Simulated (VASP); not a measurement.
# ScTe under changes of volume

One of the cells (25.209 Å³/atom); the others are scaled copies at fixed shape and fractional positions:

```xyz
8
Lattice="4.1240 0.0000 0.0000 -2.0620 3.5715 0.0000 0.0000 0.0000 13.6921" Properties=species:S:1:pos:R:3 pbc="T T T"
Te    0.0000    0.0000    6.8460
Te    0.0000    0.0000    0.0000
Te    2.0620    1.1905   10.2691
Te    0.0000    2.3810    3.4230
Sc    2.0620    1.1905    5.2263
Sc    0.0000    2.3810   12.0723
Sc    2.0620    1.1905    1.6198
Sc    0.0000    2.3810    8.4658
```

* Program: VASP 6.6.1
* Functional: PBE
* Potentials or basis: VASP PAW PBE potentials, release 64 (Te, Sc_sv)
* Cutoff: 520 eV
* k mesh: 8 × 8 × 2
* Occupations: fermi-dirac, width 0.05 eV
* Spin: no spin polarisation

```tsv
volume (Å³/atom)	energy over the lowest point (meV/atom)	pressure (GPa)	largest force (eV/Å)
23.232	50.23	7.5	0.034
23.726	?	?	?
24.220	15.36	3.9	0.035
25.209	0.84	0.9	0.037
25.703	0.00	-0.4	0.037
26.198	2.87	-1.5	0.038
```

Task: What does the run at 23.726 Å³/atom give?

Result: Energy over the lowest point 29.98 meV/atom; pressure 5.6 GPa; largest force 0.035 eV/Å.

Worked out: A Birch-Murnaghan fit of order 3 (a polynomial in V^(-2/3)) to the other rows has its minimum at 25.56 Å³/atom with B0 = V·E''(V) = 64 GPa and B' = 4.4 at fixed shape and positions, which overstates the stiffness. It gives 29.97 meV/atom at 23.726 Å³/atom, against the run's 29.98, and -dE/dV = 5.6 GPa, against 5.6.

Energies are extrapolated to zero smearing.

Run times: 6 timed runs behind this (PBE equation of state; inputs of 8 atoms) took 4.8 to 7.9 min of wall time each (median 5.9 min), on one MPI rank of AMD EPYC 7R43 (Zen 3). Launch command: `mpirun -np 1 vasp_std > vasp.out`. The hosts were shared with other jobs.
